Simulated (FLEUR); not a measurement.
# HgTe (Coloradoite) (F-43m) in FLEUR: a series of runs, part 2 of 2

FLEUR MaX-R8.1 (later development tree). Earlier steps stand in the parts before.

**4. Equation of state, PBE, 31.89 Å³/atom (volume scaled by 0.96)**

Changes to inp.xml since step 3:

```diff
@@ -24,3 +24,3 @@
       <xi:include xmlns:xi="http://www.w3.org/2001/XInclude" href="sym.xml"> </xi:include>
-      <bulkLattice scale="0.9795861087">
+      <bulkLattice scale="0.9864848297">
          <bravaisMatrix>
```

Command:

```console
> inpgen -f crystal.txt -profile fastHighL
> # inp.xml edited to the form shown
> fleur_MPI
```

It took 85 s on 1 thread of Arm Neoverse V2, shared host; peak memory 0.09 GiB.

The run converged. Its results:

```
Free energy                                           : -719977.4606 eV
Band gap on the k mesh                                : none (metal or under the smearing width)
Valence electrons inside the program's atomic spheres : Hg 17.67; Te 19.50 (radii Hg 2.3, Te 2.43 bohr)
```

**5. Equation of state, PBE, 33.22 Å³/atom**

Changes to inp.xml since step 4:

```diff
@@ -24,3 +24,3 @@
       <xi:include xmlns:xi="http://www.w3.org/2001/XInclude" href="sym.xml"> </xi:include>
-      <bulkLattice scale="0.9864848297">
+      <bulkLattice scale="1.0000000000">
          <bravaisMatrix>
```

Command:

```console
> inpgen -f crystal.txt -profile fastHighL
> # inp.xml edited to the form shown
> fleur_MPI
```

Run time: 99 s. Hardware: 1 thread of Arm Neoverse V2, shared host; peak memory 0.09 GiB.

The run converged. Its results:

| Item | Value |
| --- | --- |
| Free energy | -719977.5569 eV |
| Band gap on the k mesh | none (metal or under the smearing width) |
| Valence electrons inside the program's atomic spheres | Hg 17.65; Te 19.47 (radii Hg 2.3, Te 2.43 bohr) |

**6. Equation of state, PBE, 34.54 Å³/atom (volume scaled by 1.04)**

Changes to inp.xml since step 5:

```diff
@@ -24,3 +24,3 @@
       <xi:include xmlns:xi="http://www.w3.org/2001/XInclude" href="sym.xml"> </xi:include>
-      <bulkLattice scale="1.0000000000">
+      <bulkLattice scale="1.0131594038">
          <bravaisMatrix>
```

Potentials or basis: all-electron, FLAPW.

Command:

```console
> inpgen -f crystal.txt -profile fastHighL
> # inp.xml edited to the form shown
> fleur_MPI
```

Wall time 1.8 min (1 thread of Arm Neoverse V2, shared host); peak memory 0.09 GiB.

The run converged. Its results:

* Free energy: -719977.6154 eV
* Band gap on the k mesh: none (metal or under the smearing width)
* Valence electrons inside the program's atomic spheres: Hg 17.63; Te 19.45 (radii Hg 2.3, Te 2.43 bohr)

**7. Equation of state, PBE, 35.21 Å³/atom (volume scaled by 1.06)**

Changes to inp.xml since step 6:

```diff
@@ -24,3 +24,3 @@
       <xi:include xmlns:xi="http://www.w3.org/2001/XInclude" href="sym.xml"> </xi:include>
-      <bulkLattice scale="1.0131594038">
+      <bulkLattice scale="1.0196128224">
          <bravaisMatrix>
```

Command:

```console
> inpgen -f crystal.txt -profile fastHighL
> # inp.xml edited to the form shown
> fleur_MPI
```

It took 2 min on 1 thread of Arm Neoverse V2, shared host; peak memory 0.09 GiB.

It converged, with:

* Free energy: -719977.6328 eV
* Band gap on the k mesh: none (metal or under the smearing width)
* Valence electrons inside the program's atomic spheres: Hg 17.62; Te 19.44 (radii Hg 2.3, Te 2.43 bohr)

**8. Equation of state, PBE**

This step only gathers the single runs of the series.

What came out:

```
Equilibrium volume : 36.66 Å³/atom (rough: see the caveat)
Bulk modulus       : 38 GPa (rough)
```

Energy against volume, from the lowest point:
| volume (Å³/atom) | energy (meV/atom) |
| --- | --- |
| 31.223 | 118.50 |
| 31.887 | 86.07 |
| 33.215 | 37.92 |
| 34.544 | 8.66 |
| 35.208 | 0.00 |

Caveat: the minimum lies near or beyond the end of the volumes run.
